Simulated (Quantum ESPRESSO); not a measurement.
# HgSe (F-43m) in Quantum ESPRESSO: further runs, part 2 of 2

Quantum ESPRESSO 7.5.

### Step 4. Single point, PBE (volume scaled by 0.96)

scf.in reads:

```
&CONTROL
  calculation = 'scf'
  prefix = 'pwscf'
  outdir = './tmp'
  pseudo_dir = './pseudo'
/
&SYSTEM
  ibrav = 0
  nat = 2
  ntyp = 2
  ecutwfc = 86
  nbnd = 26
  occupations = 'smearing'
  smearing = 'fd'
  degauss = 0.00367493
  force_symmorphic = .true.
/
&ELECTRONS
  conv_thr = 4d-10
  electron_maxstep = 120
  mixing_beta = 0.5
/
ATOMIC_SPECIES
Hg   200.5920 Hg.upf
Se    78.9710 Se.upf
CELL_PARAMETERS bohr
   0.0000000000    5.6652617230    5.6652617230
   5.6652617230    0.0000000000    5.6652617230
   5.6652617230    5.6652617230    0.0000000000
ATOMIC_POSITIONS bohr
Hg     0.0000000000    0.0000000000    0.0000000000
Se     8.4978925845    8.4978925845    8.4978925845
K_POINTS automatic
8 8 8 0 0 0
```

nscf.in reads:

```
&CONTROL
  calculation = 'nscf'
  prefix = 'pwscf'
  outdir = './tmp'
  pseudo_dir = './pseudo'
/
&SYSTEM
  ibrav = 0
  nat = 2
  ntyp = 2
  ecutwfc = 86
  nbnd = 48
  occupations = 'smearing'
  smearing = 'fd'
  degauss = 0.00367493
  force_symmorphic = .true.
/
&ELECTRONS
  conv_thr = 1d-08
  diago_full_acc = .true.
  diago_thr_init = 1d-06
/
ATOMIC_SPECIES
Hg   200.5920 Hg.upf
Se    78.9710 Se.upf
CELL_PARAMETERS bohr
   0.0000000000    5.6652617230    5.6652617230
   5.6652617230    0.0000000000    5.6652617230
   5.6652617230    5.6652617230    0.0000000000
ATOMIC_POSITIONS bohr
Hg     0.0000000000    0.0000000000    0.0000000000
Se     8.4978925845    8.4978925845    8.4978925845
K_POINTS automatic
2 2 2 0 0 0
```

Potentials or basis: PseudoDojo 0.5 SR PBE standard.

The run is started by

```
OMP_NUM_THREADS=1 pw.x -in scf.in > scf.out
OMP_NUM_THREADS=1 pw.x -in nscf.in > nscf.out
```

scf.out:

```text
This program is part of the open-source Quantum ESPRESSO suite
     for quantum simulation of materials; please cite
[... 9 lines left out ...]
     --------------------
     sticks:   dense  smooth     PW     G-vecs:    dense   smooth      PW
     Sum        1519    1519    439                39189    39189    6081

     Using Slab Decomposition

     bravais-lattice index     =            0
     lattice parameter (alat)  =       8.0119  a.u.
     unit-cell volume          =     363.6553 (a.u.)^3
     number of atoms/cell      =            2
     number of atomic types    =            2
     number of electrons       =        36.00
     number of Kohn-Sham states=           26
     kinetic-energy cutoff     =      86.0000  Ry
     charge density cutoff     =     344.0000  Ry
     scf convergence threshold =      4.0E-10
     mixing beta               =       0.5000
     number of iterations used =            8  plain     mixing
     Exchange-correlation= PBE
                           (   1   4   3   4   0   0   0)

     celldm(1)=   8.011890  celldm(2)=   0.000000  celldm(3)=   0.000000
[... 296 lines left out ...]
    22.9765  22.9770
[... 38 lines left out ...]
  -104.9973 -53.3403 -53.3403 -53.3401 -37.8556 -37.8554 -37.8554 -37.8505
   -37.8504  -3.2788   2.7026   2.7729   3.1485   3.2327   3.6090   4.6179
     6.8230   7.9643  13.1284  15.0782  15.7983  18.2387  18.9621  21.0168
    23.2974  24.1267

          k =-0.7071 0.1768-0.0000 (  4910 PWs)   bands (ev):

  -104.9973 -53.3404 -53.3402 -53.3402 -37.8556 -37.8554 -37.8553 -37.8505
   -37.8504  -3.2246   2.6441   2.9146   3.0134   3.3224   3.7974   4.4320
     7.1132   7.3117  13.0971  13.5143  17.8645  17.9918  20.1308  22.1291
    22.6703  22.9317

          k =-0.7071 0.3536 0.0000 (  4916 PWs)   bands (ev):

  -104.9973 -53.3403 -53.3403 -53.3402 -37.8556 -37.8554 -37.8554 -37.8505
   -37.8504  -3.2252   2.7324   2.8622   3.1357   3.1833   3.9377   4.3063
     6.8743   7.2663  13.5981  14.9599  15.9825  17.2827  20.3227  22.3360
    22.4578  23.0383

     the Fermi energy is     9.9048 ev

!    total energy              =    -575.73288115 Ry
     estimated scf accuracy    <          3.3E-10 Ry
     smearing contrib. (-TS)   =      -0.00004168 Ry
     internal energy E=F+TS    =    -575.73283947 Ry

     The total energy is F=E-TS. E is the sum of the following terms:
     one-electron contribution =    -335.24404590 Ry
     hartree contribution      =     173.96470169 Ry
     xc contribution           =    -103.70805104 Ry
     ewald contribution        =    -310.74544422 Ry

     convergence has been achieved in   8 iterations

=------------------------------------------------------------------------------=
   JOB DONE.
=------------------------------------------------------------------------------=
```

It took 48 s on 1 thread of Arm Neoverse V2, shared host; peak memory 0.12 GiB.

What came out:

```yaml
Band_gap_on_the_k_mesh_mean-field_level: none (metal or under the smearing width)
```

Levels at points of the mesh, in eV from the Fermi level:
```
             k point  band 14  band 15  band 16  band 17  band 18  band 19  band 20  band 21  band 22  band 23
  (0.00, 0.00, 0.00)    -6.65    -6.65    -0.92    -0.03    -0.03    -0.03     5.41     5.41     5.41     8.57
 (0.00, 0.00, -0.50)    -6.59    -6.29    -5.86    -1.09    -1.09     1.08     6.21     6.21     7.05     9.22
(0.00, -0.50, -0.50)    -6.52    -6.24    -5.33    -2.53    -2.53     2.78     2.87     8.52    10.03    10.03
```

Caveat: the k mesh is coarse (spacing up to 0.91 Å⁻¹), so the values aren't converged.

### Step 5. Single point, PBE

scf.in reads:

```
&CONTROL
  calculation = 'scf'
  prefix = 'pwscf'
  outdir = './tmp'
  pseudo_dir = './pseudo'
/
&SYSTEM
  ibrav = 0
  nat = 2
  ntyp = 2
  ecutwfc = 70
  nbnd = 20
  occupations = 'smearing'
  smearing = 'fd'
  degauss = 0.00367493
  force_symmorphic = .true.
/
&ELECTRONS
  conv_thr = 4d-10
  electron_maxstep = 120
  mixing_beta = 0.5
/
ATOMIC_SPECIES
Hg   200.5920 Hg_ONCV_PBE-1.2.upf
Se    78.9710 Se_ONCV_PBE-1.2.upf
CELL_PARAMETERS angstrom
   0.0000000000    3.0390000000    3.0390000000
   3.0390000000    0.0000000000    3.0390000000
   3.0390000000    3.0390000000    0.0000000000
ATOMIC_POSITIONS crystal
Hg     0.0000000000    0.0000000000    0.0000000000
Se     0.7500000000    0.7500000000    0.7500000000
K_POINTS automatic
8 8 8 0 0 0
```

nscf.in reads:

```
&CONTROL
  calculation = 'nscf'
  prefix = 'pwscf'
  outdir = './tmp'
  pseudo_dir = './pseudo'
/
&SYSTEM
  ibrav = 0
  nat = 2
  ntyp = 2
  ecutwfc = 70
  nbnd = 93
  occupations = 'smearing'
  smearing = 'fd'
  degauss = 0.00367493
  force_symmorphic = .true.
/
&ELECTRONS
  conv_thr = 1d-08
  diago_full_acc = .true.
  diago_thr_init = 1d-06
/
ATOMIC_SPECIES
Hg   200.5920 Hg_ONCV_PBE-1.2.upf
Se    78.9710 Se_ONCV_PBE-1.2.upf
CELL_PARAMETERS angstrom
   0.0000000000    3.0390000000    3.0390000000
   3.0390000000    0.0000000000    3.0390000000
   3.0390000000    3.0390000000    0.0000000000
ATOMIC_POSITIONS crystal
Hg     0.0000000000    0.0000000000    0.0000000000
Se     0.7500000000    0.7500000000    0.7500000000
K_POINTS automatic
4 4 4 0 0 0
```

Potentials or basis: SG15 PBE 1.2.

The run is started by

```
OMP_NUM_THREADS=1 pw.x -in scf.in > scf.out
OMP_NUM_THREADS=1 pw.x -in nscf.in > nscf.out
```

Run time: 38 s. Hardware: 1 thread of Intel Xeon 6975P-C (Granite Rapids), shared host; peak memory 0.09 GiB.

The run converged. Its results:

```
Band gap on the k mesh, mean-field level : none (metal or under the smearing width)
```

Levels at points of the mesh, in eV from the Fermi level:
```
             k point  band 11  band 12  band 13  band 14  band 15  band 16
  (0.00, 0.00, 0.00)    -0.98    -0.03    -0.03    -0.03     5.46     5.46
 (0.00, 0.00, -0.50)    -5.56    -1.01    -1.01     1.07     6.23     6.23
(0.00, -0.50, -0.50)    -5.13    -2.34    -2.34     2.75     2.96     8.42
```

Caveat: the k mesh is coarse (spacing up to 0.45 Å⁻¹), so the values aren't converged.

### Step 6. The runs side by side

| potentials or basis | spin | cell | k mesh | cutoff (eV) | k mesh of the self-consistent run | mesh quality | gap on the mesh (eV) |
| --- | --- | --- | --- | --- | --- | --- | --- |
| PseudoDojo 0.4.1 SR PBE standard | off | as given | 6 × 6 × 6 | 939 | - | not flagged | none |
| PseudoDojo 0.4 FR PBE standard | non-collinear, zero start, SOC | as given | 2 × 2 × 2 | 1170 | - | coarse | none |
| PseudoDojo 0.5 SR PBE standard | off | volume scaled by 0.96 | 2 × 2 × 2 | 1170 | 8 × 8 × 8 | coarse | none |
| SG15 PBE 1.2 | off | as given | 4 × 4 × 4 | 952 | 8 × 8 × 8 | coarse | none |

Alike in all rows: task single point; level PBE; smearing fermi-dirac 0.05 eV.

Caveats: some runs use coarse meshes.

Total energies depend on the potentials used, so only differences within one code and one set of settings carry meaning.
